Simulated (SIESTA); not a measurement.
# HgSe (F-43m) in SIESTA: a series of runs, part 2 of 2

SIESTA 5.4.2. Earlier steps stand in the parts before.

## Step 4: Band structure, PBE

File HgSe.fdf:

```
SystemName                      HgSe
SystemLabel                     HgSe
NumberOfSpecies                 2
NumberOfAtoms                   2
%block ChemicalSpeciesLabel
  1  80 Hg
  2  34 Se
%endblock ChemicalSpeciesLabel

LatticeConstant                 1.0 Ang
%block LatticeVectors
     0.0000000000     3.0390000000     3.0390000000
     3.0390000000     0.0000000000     3.0390000000
     3.0390000000     3.0390000000     0.0000000000
%endblock LatticeVectors
AtomicCoordinatesFormat         Fractional
%block AtomicCoordinatesAndAtomicSpecies
     0.0000000000     0.0000000000     0.0000000000  1  Hg
     0.7500000000     0.7500000000     0.7500000000  2  Se
%endblock AtomicCoordinatesAndAtomicSpecies

%block kgrid.MonkhorstPack
    8   0   0  0.0
    0   8   0  0.0
    0   0   8  0.0
%endblock kgrid.MonkhorstPack
XC.Functional                   GGA
XC.Authors                      PBE
PAO.BasisSize                   TZDP
PAO.EnergyShift                 0.01 Ry
Mesh.Cutoff                     800 Ry
OccupationFunction              FD
ElectronicTemperature           0.05 eV
MaxSCFIterations                120
SCF.MustConverge                false
SCF.Mixer.Method                Pulay
SCF.Mixer.Weight                0.25
SCF.Mixer.History               8
SCF.DM.Tolerance                5.0e-05
SCF.H.Tolerance                 1.0e-03 eV
WriteForces                     true
Charge.Mulliken                 end
BandLinesScale                  ReciprocalLatticeVectors
%block BandLines
    1    0.000000   0.000000   0.000000  \Gamma
   12    0.500000   0.000000   0.500000  X
    6    0.500000   0.250000   0.750000  W
    4    0.375000   0.375000   0.750000  K
   13    0.000000   0.000000   0.000000  \Gamma
   11    0.500000   0.500000   0.500000  L
    8    0.625000   0.250000   0.625000  U
    4    0.500000   0.250000   0.750000  W
    9    0.500000   0.500000   0.500000  L
    8    0.375000   0.375000   0.750000  K
    1    0.625000   0.250000   0.625000  U
    4    0.500000   0.000000   0.500000  X
%endblock BandLines
%block PAO.PolarizationScheme
  Hg non-perturbative
  Se non-perturbative
%endblock PAO.PolarizationScheme
```

Potentials or basis: PseudoDojo 0.4 standard (PBE files), TZDP (energy shift 0.01 Ry).

On the command line:

```sh
siesta < HgSe.fdf > HgSe.out 2>&1
```

HgSe.out:

```text
Version         : 5.4.2

                           ***********************
                           *  WELCOME TO SIESTA  *
                           ***********************

 NOTE: Siesta V5 introduces some new defaults for basis-set generation
 NOTE: which might lead to slightly different numerical results.
 NOTE: Please see the manual for full details and compatibility measures.

reinit: Reading from standard input
reinit: Dumping input in INPUT_TMP.01568
************************** Dump of input data file ****************************
SystemName                      HgSe
SystemLabel                     HgSe
NumberOfSpecies                 2
NumberOfAtoms                   2
%block ChemicalSpeciesLabel
  1  80 Hg
  2  34 Se
%endblock ChemicalSpeciesLabel
LatticeConstant                 1.0 Ang
%block LatticeVectors
     0.0000000000     3.0390000000     3.0390000000
     3.0390000000     0.0000000000     3.0390000000
     3.0390000000     3.0390000000     0.0000000000
%endblock LatticeVectors
AtomicCoordinatesFormat         Fractional
%block AtomicCoordinatesAndAtomicSpecies
     0.0000000000     0.0000000000     0.0000000000  1  Hg
     0.7500000000     0.7500000000     0.7500000000  2  Se
%endblock AtomicCoordinatesAndAtomicSpecies
[... 824 lines left out ...]
    Basis Pressure for species 1(Hg) :      0.2000000 GPa
    Basis Pressure for species 2(Se) :      0.2000000 GPa

    Orbital volume contribution        =           1.158875 eV
    (Free)E + p_basis*V_orbitals       =       -7828.950022 eV
    (Free)Eharris+ p_basis*V_orbitals  =       -7828.950022 eV

mulliken: Atomic and Orbital Populations:

Species: Hg
Atom  Qatom  Qorb
               5s      6s      6s      6s      5py     5pz     5px     6py
               6pz     6px     6py     6pz     6px     5dxy    5dyz    5dz2
               5dxz    5dx2-y2 5dxy    5dyz    5dz2    5dxz    5dx2-y2 5dxy
               5dyz    5dz2    5dxz    5dx2-y2
   1 19.056   1.995   1.066  -0.821   0.571   1.999   1.999   1.999   0.164
              0.164   0.164   0.016   0.016   0.016   1.764   1.764   1.760

              1.764   1.760   0.022   0.022   0.011   0.022   0.011   0.157

              0.157   0.169   0.157   0.169

Species: Se
Atom  Qatom  Qorb
               4s      4s      4s      4py     4pz     4px     4py     4pz
               4px     4py     4pz     4px     3dxy    3dyz    3dz2    3dxz
               3dx2-y2 4dxy    4dyz    4dz2    4dxz    4dx2-y2 4dxy    4dyz
               4dz2    4dxz    4dx2-y2
   2 16.944   1.750  -0.112   0.216   1.579   1.579   1.579  -0.384  -0.384
             -0.384   0.391   0.391   0.391   1.998   1.998   1.999   1.998

              1.999   0.044   0.044   0.082   0.044   0.082   0.016   0.016

              0.000   0.016   0.000

mulliken: Qtot =       36.000

Mulliken Atomic Populations:
Atom #   charge [q] valence [e]  Species
     1     0.944473   19.055527  Hg
     2    -0.944473   16.944473  Se
 Total    -0.000000

Job completed
```

Results:

| Property | Result |
| --- | --- |
| Free energy | -7830.1089 eV |
| Pressure | 1.4 GPa |
| Band gap on the k mesh | 0.12 eV, direct |
| Band gap along the path | 0.12 eV, direct |

Levels at the corners of the path, in eV from the valence-band top:
| point | band 15 | band 16 | band 17 | band 18 | band 19 | band 20 | band 21 | band 22 |
| --- | --- | --- | --- | --- | --- | --- | --- | --- |
| Γ | -6.58 | 0.00 | 0.00 | 0.00 | 0.12 | 6.04 | 6.04 | 6.04 |
| X | -6.16 | -4.99 | -2.28 | -2.28 | 3.23 | 4.01 | 9.04 | 10.73 |
| W | -5.96 | -5.17 | -2.62 | -2.44 | 4.13 | 6.49 | 7.13 | 8.27 |
| K | -6.04 | -5.13 | -2.83 | -1.87 | 3.51 | 5.56 | 8.72 | 9.11 |
| Γ | -6.58 | 0.00 | 0.00 | 0.00 | 0.12 | 6.04 | 6.04 | 6.04 |
| L | -6.20 | -5.33 | -0.98 | -0.98 | 1.69 | 6.87 | 6.87 | 8.56 |
| U | -6.04 | -5.13 | -2.83 | -1.87 | 3.51 | 5.56 | 8.72 | 9.11 |
| W | -5.96 | -5.17 | -2.62 | -2.44 | 4.13 | 6.49 | 7.13 | 8.27 |
| L | -6.20 | -5.33 | -0.98 | -0.98 | 1.69 | 6.87 | 6.87 | 8.56 |
| K | -6.04 | -5.13 | -2.83 | -1.87 | 3.51 | 5.56 | 8.72 | 9.11 |
| U | -6.04 | -5.13 | -2.83 | -1.87 | 3.51 | 5.56 | 8.72 | 9.11 |
| X | -6.16 | -4.99 | -2.28 | -2.28 | 3.23 | 4.01 | 9.04 | 10.73 |

Caveat: semicore shells carry a single zeta, which can move pressures by several GPa and volumes by a few percent; the valence orbitals were made in a potential fitted to the semicore shell under them, which widens gaps by tenths of an eV or more; spin-orbit coupling is left out, which moves the levels of the heavy elements; the basis of atomic orbitals isn't converged, which shifts pressures, moduli and gaps.

## Step 5: Against experiment

Step 3. A measured bulk modulus of HgSe is 51.6 GPa (quoted in “The pseudo-binary mercury chalcogenide alloy HgSe0.7S0.3 at high pressure: a mechanism of the zinc blende/cinnabar reconstructive phase transition”, 2002, arxiv:cond-mat/0209548); the calculated 50 GPa misses it by -3.5 %. The fit is for a static lattice scaled at fixed shape and fixed fractional positions.
